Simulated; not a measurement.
# ZrB

```
CELL_PARAMETERS angstrom
0.00000 2.32500 2.32500
2.32500 0.00000 2.32500
2.32500 2.32500 0.00000
ATOMIC_POSITIONS crystal
Zr 0.00000 0.00000 0.00000
B 0.50000 0.50000 0.50000
```

Atoms are numbered in the order listed.

The cell comes from COD entry 9008776, which wasn't checked; take it as a given geometry.

Spin polarisation is left out, and whether a magnetic state lies lower isn't shown here.

Theory: DFT, PBE, all-electron LAPW, scalar-relativistic.

Settings: a Γ-centred 14×14×14 k mesh, Fermi–Dirac smearing of 0.05 eV, basis error target 0.25 meV/atom, no spin polarisation.

```
Pressure at this cell : 34.8 GPa
Volume per atom       : 12.57 Å³
```

(1) Give the computed value. Density of states at the Fermi level (0.2 eV bin).

(2) Löwdin charges (with 0.02 e of the cell spilling out of the atomic basis, so their sizes and signs hang on that basis): what does the calculation give?

(3) Band gap: what does the calculation give?

## Answers

(1) 1.04 states/eV per cell.

(2) Zr1 0.59, B2 -0.56 e.

(3) none: with an odd electron count and no spin polarisation the bands can't all be full, a metal in this set-up (spin order or a larger cell could open a gap).

Run time: the run behind this (2 atoms in its input) took 20 s on one thread (processor not recorded). The program was a development build.
